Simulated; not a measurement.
Input and command of a calculation (plane waves; scalar-relativistic PAW potentials unless the input names others):

```yaml
crystal:
  lattice:
    - [5.0830036552, 0.0, -0.0001787476]
    - [0.0, 3.1510559615, 0.0]
    - [-0.0035781495, 0.0, 5.4553981688]
  atoms:
    - { symbol: Al, position: [0.5001730937, 0.5, 0.1672992374] }
    - { symbol: Al, position: [0.0006527181, 0.5, 0.8350343132] }
    - { symbol: Al, position: [0.0009449671, 0.0, 0.3314836933] }
    - { symbol: Ga, position: [0.5202746362, -0.0336604676, 0.6662210075] }
    - { symbol: "N", position: [0.1100961161, 0.0, 0.6662733443] }
    - { symbol: "N", position: [0.1228290361, 0.5, 0.1671683463] }
    - { symbol: "N", position: [0.6258355402, 0.5, 0.841234153] }
    - { symbol: "N", position: [0.6236596923, 0.0, 0.3252875887] }
basis:
  ecutwfc: 420
kpoints:
  mp_grid: { grid: [6, 8, 4] }
hamiltonian:
  xc: pbe
  hubbard: { sites: [{ species: Al, l: f, u_eff: 4.0 }] }
scf:
  occupations: { method: gaussian, width: 0.05 }
  max_iter: 80
output:
  forces: true
  eigenvalues: true
  stress: true
```

```bash
dft run input.yaml --threads 2 --pin off --max-ram 5120MiB --backend cpu --events-out ev --progress --plain --runs-dir out
```

Task: What is wrong with this input?

Result: The program refuses it, because of a U on a shell that isn't there (hamiltonian.hubbard: not typed → {"sites": [{"species": "Al", "l": "f", "u_eff": 4.0}]}). Without that key it is accepted.

Abridged log:
```
Error: inconsistent input (hamiltonian.hubbard.sites[].l, hamiltonian.hubbard.sites[].shell): the file of Al doesn't list 4f, and it can't be added: PBE doesn't bind the shell 4f of the free atom, whose level lies at +1.02 eV. Type an atom or ion with it (hamiltonian.pseudopotentials.projection_atoms), take another file or name another shell
```